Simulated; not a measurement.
MgO2:

```
Mg O
1.0
     1.60476    0.92651    3.49398
    -1.60476    0.92651    3.49398
     0.00000   -1.85302    3.49398
Mg O
1 2
Direct
  0.00000 0.00000 0.00000
  0.57121 0.57121 0.57121
  0.42879 0.42879 0.42879
```

The cell comes from a database or a generator and needn't be the stable form of this composition.

Program: an electronic-structure code. Alike in all runs: task single point; level HSE06 form with a typed share of exact exchange; potentials or basis built-in PAW; no spin polarisation; cell as given; k mesh 5 × 5 × 5; cutoff (eV) 420; smearing fermi-dirac 0.05 eV; the mesh is coarse, so values aren't converged.

Order these runs on this cell by their band gap on the k mesh, lowest first.
A. share of exact exchange 0.05
B. share of exact exchange 0.15
C. share of exact exchange 0.1
D. share of exact exchange 0.2

A (3.01 eV), C (3.44 eV), B (3.89 eV), D (4.33 eV).

Caveats: all runs use coarse meshes; odd divisions of the mesh miss points on the zone boundary, where band edges often lie, so the gap on the mesh can be too wide.

A k mesh can miss the band edges.

Time and hardware: 4 timed runs behind this (inputs of 3 atoms) took 5.3 to 5.5 s of wall time each, on 2 threads of Intel Xeon 6975P-C (Granite Rapids). Launch command: `dft run input.yaml --threads 2 --pin off --max-ram 5632MiB --backend cpu --events-out ev --progress --plain --runs-dir out`. The hosts were shared, and the program was a development build.
